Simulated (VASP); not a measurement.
## A VASP 6.6.1 single-point calculation on LiC

INCAR

```
ISMEAR = -1
EDIFF = 1E-7
LREAL = .FALSE.
LASPH = .TRUE.
LWAVE = .FALSE.
GGA = PE
ENCUT = 520
AMIX = 3
SIGMA = 0.02
IBRION = -1
ISIF = 2
IMIX = 1
NSW = 0
NBANDS = 15
PREC = Accurate
LCHARG = .FALSE.
BMIX = 0.0001
NELM = 76
```

KPOINTS

```
KPOINTS created by Atomic Simulation Environment
0
Gamma
8 8 8
0 0 0
```

POSCAR

```
Li C
 1.0000000000000000
    -1.8221912862000000    2.4334003389999999    2.7037872085000001
     1.8221912862000000   -2.4334003389999999    2.7037872085000001
     1.8221912862000000    2.4334003389999999   -2.7037872085000001
 Li  C
   2   2
Cartesian
 -0.0000000000000001  2.4334003390000003  1.2888179139041509
  1.8221912861999998  0.0000000000000002  1.4149692945958490
 -0.0000000000000001  4.2414471705562047  0.0000000000000001
  0.0000000000000000  0.6253535074437955  0.0000000000000000
```

The recommended PBE PAW datasets give the neutral cell 14 valence electrons.

Command

```
mpirun -np 1 vasp_std
```

OSZICAR

```
N       E                     dE             d eps       ncg     rms          rms(c)
DAV:   1     0.430321967577E+02    0.43032E+02   -0.58369E+03  2850   0.907E+02
DAV:   2    -0.169673793692E+02   -0.60000E+02   -0.56706E+02  3721   0.200E+02
DAV:   3    -0.247481903542E+02   -0.77808E+01   -0.77219E+01  5492   0.460E+01
DAV:   4    -0.248669027220E+02   -0.11871E+00   -0.11870E+00  3406   0.837E+00
DAV:   5    -0.248688850078E+02   -0.19823E-02   -0.19822E-02  4262   0.844E-01    0.804E+00
DAV:   6    -0.105162489973E+03   -0.80294E+02   -0.33262E+02  3067   0.864E+01    0.396E+01
DAV:   7    -0.243042898906E+04   -0.23253E+04   -0.12254E+04  5007   0.416E+02    0.186E+02
DAV:   8    -0.227671399322E+05   -0.20337E+05   -0.91946E+04  4299   0.204E+03    0.500E+02
```

Standard output (part)

```
POSCAR found type information on POSCAR LiC
 POSCAR found :  2 types and       4 ions
 LDA part: xc-table for (Slater+PW92), standard interpolation
 POSCAR, INCAR and KPOINTS ok, starting setup
 WAVECAR not read
 entering main loop
|     EEEEEEE  RRRRRR   RRRRRR   OOOOOOO  RRRRRR      ###     ###     ###     |
|     E        R     R  R     R  O     O  R     R     ###     ###     ###     |
|     E        R     R  R     R  O     O  R     R     ###     ###     ###     |
|     EEEEE    RRRRRR   RRRRRR   O     O  RRRRRR       #       #       #      |
|     E        R    R   R    R   O     O  R    R      ###     ###     ###     |
|     EEEEEEE  R     R  R     R  OOOOOOO  R     R     ###     ###     ###     |
|     ERROR FEXCP: supplied Exchange-correletion table                        |
|      is too small, maximal index : 3879                                     |
|       ---->  I REFUSE TO CONTINUE WITH THIS SICK JOB ... BYE!!! <----       |
```

VASP stopped with an error.

Question: Why shouldn't this run be trusted?

Answer: Mixing far too strong. VASP stopped with an error.

Time and hardware: the VASP run behind this (4 atoms in its input) lasted 38 s of wall time on one MPI rank of Intel Xeon Platinum 8488C. The host was shared with other jobs, which can slow a run.
